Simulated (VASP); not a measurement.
The system is BPO4.

```
CELL_PARAMETERS angstrom
-2.16600 2.16600 3.32000
2.16600 -2.16600 3.32000
2.16600 2.16600 -3.32000
ATOMIC_POSITIONS crystal
P 0.00000 0.00000 0.00000
O 0.00700 0.60900 0.87800
O 0.87100 0.99300 0.60200
O 0.73100 0.12900 0.12200
O 0.39100 0.26900 0.39800
B 0.75000 0.25000 0.50000
```

* Program: VASP 6.6.1
* Task: single point
* Functional: PBE
* Potentials or basis: VASP PAW PBE potentials, release 64 (P, O, B)
* Cutoff: 520 eV
* k mesh: 9 × 9 × 9
* Occupations: fermi-dirac, width 0.05 eV
* Spin: no spin polarisation

On this cell: pressure 7.7 GPa; largest force 1.424 eV/Å; band gap on the k mesh 7.48 eV, indirect (least direct gap 7.68 eV).

The same run follows on a disturbed copy (atoms moved at random, drawn with an rms of 0.05 Å):

```
P O B
1.0
    -2.16600    2.16600    3.32000
     2.16600   -2.16600    3.32000
     2.16600    2.16600   -3.32000
P O B
1 4 1
Direct
  0.99415 0.98730 0.99065
  0.00589 0.60204 0.87517
  0.86547 0.99442 0.60445
  0.73060 0.11604 0.11094
  0.39628 0.26948 0.41018
  0.76119 0.25101 0.50419
```

Q: What changes?

A: The energy moves by +26.2 meV/atom; pressure 8.4 GPa; largest force 2.737 eV/Å; band gap on the k mesh 7.18 eV, indirect (least direct gap 7.50 eV).

Forces on the atoms (eV/Å):
```
P    0.938  1.568  2.038
O    0.849  0.843  1.520
O   -1.327  1.324 -0.900
O    0.596 -0.418 -0.078
O   -0.642 -1.998 -1.364
B   -0.413 -1.319 -1.215
```

Stress tensor (GPa, compression positive):
```
12.02 -3.72  0.19
-3.72  5.09 -2.91
 0.19 -2.91  8.01
```

Caveats: an odd mesh through Γ misses points on the zone boundary, where band edges often lie; forces of over 1 eV/Å show positions far from the minimum, so gaps and moduli don't describe the material at rest (some runs).

Of two timed runs behind this (PBE single point; inputs of 6 atoms), the shorter took 2.4 min of wall time and the longer 7.6 min, on one MPI rank of Intel Xeon Platinum 8488C (Sapphire Rapids). Launch command: `mpirun -np 1 vasp_std > vasp.out`. The hosts were shared, so the times are rough.
